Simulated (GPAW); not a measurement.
The system is Al.

```
Al
1.0
     2.82708    0.00000    0.00000
    -1.41354    2.44832    0.00000
     0.00000    0.00000    9.18599
Al
4
Direct
  0.66667 0.33333 0.75000
  0.00000 0.00000 0.50000
  0.33333 0.66667 0.25000
  0.00000 0.00000 0.00000
```

This isn't the form of Al at room conditions, which is fcc.

```yaml
Program: GPAW 26.7.0
Task: relaxation of cell and atoms
Functional: PBEsol
Dispersion: D4
Potentials_or_basis: PAW data sets generated in the run's folder for this functional
Cutoff: 600 eV
Basis: pw
k_mesh: 9 × 9 × 3
Occupations: fermi-dirac, width 0.05 eV
Spin: no spin polarisation
```

At the start: pressure -0.2 GPa; volume 15.90 Å³/atom.

Task: How do energy, volume and symmetry change on relaxing?

Result: Over 5 steps the energy falls by 2.8 meV/atom and the volume is 15.85 Å³/atom (-0.3 %); space group P6_3/mmc (No. 194, to 0.05 Å).

Step by step:
```
step  energy change (eV)  largest force (eV/Å)  pressure (GPa)  volume (Å³)
   1              0.0000                0.0000           -0.20        63.58
   2             -0.0013                0.0000           -0.18        63.57
   3             -0.0096                0.0000            0.37        63.31
   4             -0.0112                0.0000            0.15        63.41
   5             -0.0113                0.0000            0.16        63.41
```

Final structure:
```
CELL_PARAMETERS angstrom
2.80594 0.00000 0.00000
-1.40297 2.43001 0.00000
0.00000 0.00000 9.30004
ATOMIC_POSITIONS crystal
Al 0.66667 0.33333 0.75000
Al 0.00000 0.00000 0.50000
Al 0.33333 0.66667 0.25000
Al 0.00000 0.00000 0.00000
```

Caveat: the real-space grid changes only in steps as the cell moves; pairwise dispersion overbinds metals, which lowers pressure and volume.

Cost: the PBEsol+D4 cell relaxation behind this (4 atoms in its input) needed 46 s of wall time on one thread of Intel Xeon Platinum 8488C (Sapphire Rapids). The host was shared with other jobs, which can slow a run.
